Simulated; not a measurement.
# CaO with Cd replacing Ca: Gradients around a point defect

Defect: Cd replacing Ca, neutral cell, 54 atoms; a supercell of CaO (rock salt type, Fm-3m) built from a structure deposited in the COD, with all atoms left at the host's positions.

```
Cd Ca O
1.0
     0.00000    7.21950    7.21950
     7.21950    0.00000    7.21950
     7.21950    7.21950    0.00000
Cd Ca O
1 26 27
Direct
  0.00000 0.00000 0.00000
  0.00000 0.00000 0.33333
  0.00000 0.00000 0.66667
  0.00000 0.33333 0.00000
  0.00000 0.33333 0.33333
  0.00000 0.33333 0.66667
  0.00000 0.66667 0.00000
  0.00000 0.66667 0.33333
  0.00000 0.66667 0.66667
  0.33333 0.00000 0.00000
  0.33333 0.00000 0.33333
  0.33333 0.00000 0.66667
  0.33333 0.33333 0.00000
  0.33333 0.33333 0.33333
  0.33333 0.33333 0.66667
  0.33333 0.66667 0.00000
  0.33333 0.66667 0.33333
  0.33333 0.66667 0.66667
  0.66667 0.00000 0.00000
  0.66667 0.00000 0.33333
  0.66667 0.00000 0.66667
  0.66667 0.33333 0.00000
  0.66667 0.33333 0.33333
  0.66667 0.33333 0.66667
  0.66667 0.66667 0.00000
  0.66667 0.66667 0.33333
  0.66667 0.66667 0.66667
  0.16667 0.16667 0.16667
  0.16667 0.16667 0.50000
  0.16667 0.16667 0.83333
  0.16667 0.50000 0.16667
  0.16667 0.50000 0.50000
  0.16667 0.50000 0.83333
  0.16667 0.83333 0.16667
  0.16667 0.83333 0.50000
  0.16667 0.83333 0.83333
  0.50000 0.16667 0.16667
  0.50000 0.16667 0.50000
  0.50000 0.16667 0.83333
  0.50000 0.50000 0.16667
  0.50000 0.50000 0.50000
  0.50000 0.50000 0.83333
  0.50000 0.83333 0.16667
  0.50000 0.83333 0.50000
  0.50000 0.83333 0.83333
  0.83333 0.16667 0.16667
  0.83333 0.16667 0.50000
  0.83333 0.16667 0.83333
  0.83333 0.50000 0.16667
  0.83333 0.50000 0.50000
  0.83333 0.50000 0.83333
  0.83333 0.83333 0.16667
  0.83333 0.83333 0.50000
  0.83333 0.83333 0.83333
```

Sites (sets of like atoms) are named by element and the number of their first atom in this list.

The defect sits at fractional position (0.0000, 0.0000, 0.0000).

Level of theory: DFT, PBE, plane waves and PAW, scalar-relativistic, 420 eV cutoff, Γ-centred 2×2×2 k-points, Fermi–Dirac smearing 0.01 eV.

C_Q = eQV_zz/h, which is 24.18 MHz for Q = 1 b and V_zz = 10²¹ V/m²; η = (V_xx − V_yy)/V_zz.

Moments used: Q(17O) = -25.58 mb; Q(43Ca) = -40.80 mb. A dash for C_Q marks nuclei without such a moment.

(1) What gradients do the nuclei at and around the defect feel?

Results:

(1) The run is not spin-polarised.

| site | atoms alike | distance (Å) | to the next image (Å) | V_zz (10²¹ V/m²) | η | C_Q (MHz) |
| --- | --- | --- | --- | --- | --- | --- |
| Cd | 1 | 0.00 | 10.21 | 0.00 | – | – |
| O30 | 6 | 2.41 | 8.68 | 3.22 | 0.00 | -1.99 |
| Ca2 | 12 | 3.40 | 6.81 | 0.092 | 0.64 | -0.091 |
| O28 | 8 | 4.17 | 7.22 | -0.062 | 0.00 | 0.039 |
| Ca15 | 6 | 4.81 | 7.61 | 0.29 | 0.00 | -0.284 |
| O32 | 12 | 5.38 | 5.38 | -0.016 | 0.08 | 0.010 |
| Ca5 | 8 | 5.89 | 5.89 | -0.005 | 0.00 | 0.005 |
| O41 | 1 | 7.22 | 7.22 | 0.00 | – | 0 |

In the pure host every site is cubic and has no gradient, so all of these come from the defect and its images; values under about 0.05 can also be numerical noise.

The impurity has 6 O at 2.41 Å.

The defect repeats with the cell of 54 atoms, so it feels its images. O32, Ca5 and O41 lie about as near to a second image as to the first, so V_zz and η there (zeros too) aren't those beside a lone defect. Without spin–orbit coupling (the program notes it for Cd) the gradients can shift by some per cent, and by up to a factor of two, as the program warns. The neighbours have not yet relaxed around the defect (largest force 0.31 eV/Å), and relaxing can change the values around it severalfold.

The run behind this (54 atoms in its input) needed 79 s of wall time on one thread of Arm Neoverse V1, with a peak memory of 1.5 GiB. Command: `dft run input.yaml --threads 1 --pin off --max-ram 3072MiB --backend cpu --events-out ev --progress --plain --runs-dir out`. The machine was shared with other jobs. The program was a development build.
